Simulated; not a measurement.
The system is ScAs.

```xyz
2
Lattice="0.0000 2.7320 2.7320 2.7320 0.0000 2.7320 2.7320 2.7320 0.0000" Properties=species:S:1:pos:R:3 pbc="T T T"
As    2.7320    2.7320    2.7320
Sc    0.0000    0.0000    0.0000
```

| Quantity | Value |
| --- | --- |
| Program | unnamed code |
| Task | relaxation of cell and atoms |
| Functional | LDA |
| Potentials or basis | all-electron LAPW, scalar-relativistic |
| Basis error allowed | 0.001 eV/atom |
| k mesh | 8 × 8 × 8 |
| Occupations | fermi-dirac, width 0.05 eV |
| Spin | no spin polarisation |

At the start: volume 20.39 Å³/atom.

Q: How do energy, volume and symmetry change on relaxing?

A: Over 5 steps the energy falls by 20.8 meV/atom and the volume is 19.20 Å³/atom (-5.8 %); space group Fm-3m (No. 225, to 0.05 Å).

Step by step:
| step | energy change (eV) | largest force (eV/Å) | volume (Å³) |
| --- | --- | --- | --- |
| 1 | 0.0000 | 0.0000 | 40.78 |
| 2 | -0.0179 | 0.0000 | 36.73 |
| 3 | -0.0414 | 0.0000 | 38.54 |
| 4 | -0.0416 | 0.0000 | 38.40 |
| 5 | -0.0416 | 0.0000 | 38.40 |

Final structure:
```
As Sc
1.0
     0.00000    2.67771    2.67771
     2.67771    0.00000    2.67771
     2.67771    2.67771    0.00000
As Sc
1 1
Direct
  0.50000 0.50000 0.50000
  0.00000 0.00000 0.00000
```

The LDA cell relaxation behind this (2 atoms in its input) took 18 s on one thread of Arm Neoverse V2, with a peak memory of 0.29 GiB. Command: `dft run input.yaml --threads 1 --pin off --max-ram 3072MiB --backend cpu --events-out ev --progress --plain --runs-dir out`. The host was shared, so the time is rough. The program was a development build.
